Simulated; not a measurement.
# Be2C: from supercell energies to defect levels (Ca on the Be site)

Theory: DFT PBE, scalar-relativistic, plane waves, PAW. Settings: 420 eV cutoff, 2×2×2 k-mesh, shifted by half a step, Gaussian smearing of 0.01 eV, collinear spin in charge +1, -1 alone.

Host crystal, relaxed:

```cif
data_structure
_symmetry_space_group_name_H-M 'P 1'
_symmetry_Int_Tables_number 1
_cell_length_a 3.0606
_cell_length_b 3.0606
_cell_length_c 3.0606
_cell_angle_alpha 60.000
_cell_angle_beta 60.000
_cell_angle_gamma 60.000
_cell_volume 20.27
loop_
_atom_site_label
_atom_site_type_symbol
_atom_site_fract_x
_atom_site_fract_y
_atom_site_fract_z
_atom_site_occupancy
Be1 Be 0.75000 0.75000 0.75000 1
Be2 Be 0.25000 0.25000 0.25000 1
C1 C 0.00000 0.00000 0.00000 1
```

The Ca on the Be site was set at (0.750, 0.750, 0.750) of the host cell, in a supercell of 48 sites (324 Å³), relaxed at fixed cell in each charge q. The host's Kohn–Sham gap is 1.17 eV and its static dielectric constant 14.9 (mean). For each charge: the supercell's free energy over the neutral one with q electrons exchanged at the valence band top, F(q) − F(0) + qE_v; the image-charge term; and the term that aligns the potential far from the defect with the host's.

| q | F(q) − F(0) + qE_v (eV) | image charge (eV) | alignment (eV) |
| --- | --- | --- | --- |
| +1 | 0.426 | 0.203 | 0.645 |
| 0 | 0.000 | 0.000 | 0.000 |
| -1 | 2.155 | 0.203 | -0.700 |

Question: Add the terms and find the levels between neighbouring charges, ε(q/q′) = [A(q′) − A(q)]/(q − q′), with and without the two corrections.

Answer: A(q): 1.274 eV for +1, 0.000 eV for 0, 1.658 eV for -1.
```json
{"level": "(+1/0)", "corrected (eV over E_v)": "-1.27", "uncorrected (eV)": "-0.43"}
{"level": "(0/-1)", "corrected (eV over E_v)": "1.66", "uncorrected (eV)": "2.16"}
```

As a check, a point charge in a simple cubic cell of this volume has q²αe²/(2εL) = 0.199 q² eV (e² = 14.40 eV Å, α = 2.837, L = 6.87 Å); the shape of the real cell can change it somewhat. The term grows as q², so it pushes donor levels down and acceptor levels up. The program doubts the alignment for q = +1, -1, so levels beside it are uncertain by about that term.

Question: Which of these charges is lowest with the Fermi level at the valence band top, at mid-gap and at the conduction band bottom?

Answer: The line A(q) + qE_F that lies lowest gives the charge: 0 at E_F = 0.00 eV, 0 at E_F = 0.59 eV, 0 at E_F = 1.17 eV. (+1/0) and (0/-1) fall outside this Kohn–Sham gap, so the change of charge isn't reached within it; the real gap is usually wider and may hold a localised level, while a level that comes from a carrier in the host's bands only marks the band edge and moves with it. In charge +1, -1 the cell has partly filled levels, from a carrier spread over the host's bands, a defect level that the small cell broadens into a band, or a degenerate defect level that the symmetric start can't split, so the levels beside it are doubtful. In charge +1 the extra carrier may sit in the host's bands, sampled away from their edge; a term of -1.27 eV would put the level beside it at that edge (it also undoes corrections that don't apply to a spread carrier) and isn't included above. In charge -1 the extra carrier may sit in the host's bands, sampled away from their edge; a term of -0.49 eV would put the level beside it at that edge (it also undoes corrections that don't apply to a spread carrier) and isn't included above. Charges beyond those computed could lie lower near the band edges.

Question: The neutral defect forms at 7.41 eV with atoms taken from and returned to the elements. What are the formation energies at those three Fermi levels, and what share of sites would hold the defect at 1200 K with E_F at mid-gap, if the host still stood at that temperature?

Answer: E_f = E_f(0) + A(q) + qE_F = 7.41, 7.41, 7.41 eV. In the dilute limit the share is exp(−E_f/k_BT) = exp(−7.408/0.1034) = 7.7×10⁻³², leaving out degeneracy and vibrational entropy. Both elements stand at their elemental potentials, a limit that the host or competing compounds often put out of reach. The small cell and the narrow Kohn–Sham gap leave errors of tenths of an eV or more, which change the share by orders of magnitude.

Run times: 7 of the runs behind this took 2.5 to 34 s of wall time each (median 4 s), on 1 to 4 threads of Arm Neoverse V1 (where recorded). Of these: PBE single point, 3.2 s on 4 threads; PBE relaxation (3 runs), 18 to 34 s each on 4 threads. Launch command of the longest: `dft run input.yaml --threads 4 --pin off --max-ram 6144MiB --backend cpu --events-out ev --progress --plain --runs-dir out`. The times give a sense of scale, and aren't a controlled comparison. Some machines were shared, and the program was a development build.
